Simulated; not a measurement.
ScGeAu: reading a single point

```
CELL_PARAMETERS angstrom
2.18446 3.78360 0.00000
-2.18446 3.78360 0.00000
0.00000 0.00000 6.94230
ATOMIC_POSITIONS crystal
Sc 0.00000 0.00000 0.00120
Sc 0.00000 0.00000 0.50120
Ge 0.33330 0.33340 0.29800
Ge 0.66660 0.66670 0.79800
Au 0.33330 0.33340 0.70000
Au 0.66660 0.66670 0.20000
```

Single point with r2SCAN, no spin polarisation. Cutoff 500 eV, PAW datasets, 9×9×5 Γ-centred k mesh, fermi-dirac filling (width 0.0755 eV).

Q: Which atom feels the largest force, and which way?

A: The largest is on Au5 (and as large on other atoms): 0.15 eV/Å, components (0.00, 0.00, -0.15). It makes 105° with the line to a nearest neighbour, Ge4 at 2.61 Å.

Q: Is the cell too large or too small?

A: The pressure is -3.0 GPa (compression positive), so with the atoms held at these fractions the cell would first shrink. The principal stresses -3.5, -3.5, -2.1 GPa differ, so its shape would change too.

Q: How is the charge shared?

A: Bader charges in e: Sc +1.63, Ge -0.39, Au -1.24. In the mean Sc gives up most and Au takes most.

Q: What happens at the Fermi level?

A: It is a metal, with about 0.58 states/eV a cell as the mean within 0.25 eV of the Fermi level, mostly Sc d (73 %) and Ge p (12 %).

Q: What do density and ELF say about some of the short contacts?

A: Ge–Au at 2.61 Å: least valence density 0.41 e/Å³ and ELF 0.41 there. Sc–Au at 2.88 Å: least valence density 0.22 e/Å³ and ELF 0.21 there. Sc–Ge at 2.89 Å: least valence density 0.17 e/Å³ and ELF 0.14 there. Both are smooth PAW fields, read partly inside the augmentation spheres.

Origin: a database entry at a rescaled volume.

Cost: the run behind this (6 atoms in its input) took 1.9 min on one thread (processor not recorded). The program was a development build.
